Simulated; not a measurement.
**ThTi₂O₆ — ⁴⁹Ti nuclear quadrupole resonance**

Cell: an entry of the Crystallography Open Database (COD), taken as it stands.

```cif
data_ThTi2O6
_symmetry_space_group_name_H-M 'C2/c'
_symmetry_Int_Tables_number 15
_cell_length_a 10.7990
_cell_length_b 8.5700
_cell_length_c 5.1920
_cell_angle_alpha 90.000
_cell_angle_beta 115.290
_cell_angle_gamma 90.000
loop_
_atom_site_label
_atom_site_type_symbol
_atom_site_symmetry_multiplicity
_atom_site_Wyckoff_symbol
_atom_site_fract_x
_atom_site_fract_y
_atom_site_fract_z
Th Th 4 e 0.5000 0.6909 0.7500
Ti Ti 8 f 0.2691 0.0819 0.5598
O7 O 8 f 0.3600 0.0880 0.9700
O11 O 8 f 0.8630 0.9590 0.8470
O15 O 8 f 0.6400 0.7570 0.5300
```

One atom of each set is listed; the run and its k-mesh use a cell of 18 atoms with edges of 6.89, 6.89, 5.19 Å.

Computed with an electronic-structure code: DFT, PBE, plane waves and PAW, scalar-relativistic, 420 eV cutoff, Γ-centred 4×4×5 k-points, Fermi–Dirac smearing 0.02 eV.

⁴⁹Ti: I = 7/2, Q = 247.0 mb (year-2017 value). Static lattice, zero field.

Problem. At which frequencies do the ⁴⁹Ti NQR lines lie?

Solution. For I = 7/2 and η = 0 the lines are |C_Q|/14 times 1, 2 and 3; η shifts the lowest up most. At large η the states mix, and weaker lines appear at sums of the main ones; lines under 5 % of the strongest are left out.

| site | atoms | V_zz (10²¹ V/m²) | C_Q (MHz) | η | line frequencies (MHz) |
| --- | --- | --- | --- | --- | --- |
| Ti | 4 | -2.69 | -16.1 | 0.77 | 2.09, 2.55, 3.23, 4.64 |

Problem. And for ⁴⁷Ti (I = 5/2, Q = 302.0 mb) on Ti?

Solution. C_Q scales with Q to -19.7 MHz, with lines at 4.45, 5.40, 9.85 MHz.

At this cell the PBE pressure is 5 GPa, so with PBE the cell would grow if it were relaxed. The largest force is 0.4 eV/Å, so the atoms aren't at the calculated equilibrium and relaxing them would move these values.

Hardware: 1 thread of Intel Xeon Platinum 8559C (Emerald Rapids) (x86_64; 90 cores open to the job, memory cap 3.0 GiB, no GPU), a shared host with a load of 0.6 a core. Wall time 40 s, CPU time 40 s, peak memory 0.95 GiB.
